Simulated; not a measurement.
MgS (Niningerite): the effect of functional

Crystal: MgS (Niningerite).

```
CELL_PARAMETERS angstrom
0.00000 2.58419 2.58419
2.58419 0.00000 2.58419
2.58419 2.58419 0.00000
ATOMIC_POSITIONS crystal
S 0.50000 0.50000 0.50000
Mg 0.00000 0.00000 0.00000
```

The cell isn't the ideal one: volume scaled by 0.98.

Alike in all runs:

| Property | Result |
| --- | --- |
| Program | unnamed code |
| Task | single point |
| Potentials or basis | all-electron LAPW, scalar-relativistic |
| Basis error allowed | 0.001 eV/atom |
| k mesh | 9 × 9 × 9 |
| Occupations | fermi-dirac, width 0.05 eV |
| Spin | no spin polarisation |

```csv
functional,cutoff,gap on the mesh (eV),pressure (GPa)
LDA,187 eV (chosen from the basis error),2.74,-1.8
PBEsol,187 eV (chosen from the basis error),?,?
r2SCAN,186 eV (chosen from the basis error),3.64,1.6
```

What does the run with functional PBEsol give?

gap on the mesh 2.87 eV; pressure 0.6 GPa.

Caveats: an odd mesh through Γ misses points on the zone boundary, where band edges often lie.

Wall-clock times with 2 atoms in the input: LDA single point, 1.2 s; PBEsol single point, 1.2 s; r2SCAN single point, 1.6 s. They ran on one thread of AMD EPYC 9B45 (Zen 5). Each time covers all that its run computed. The hosts were shared, so the times are rough. The program was a development build.
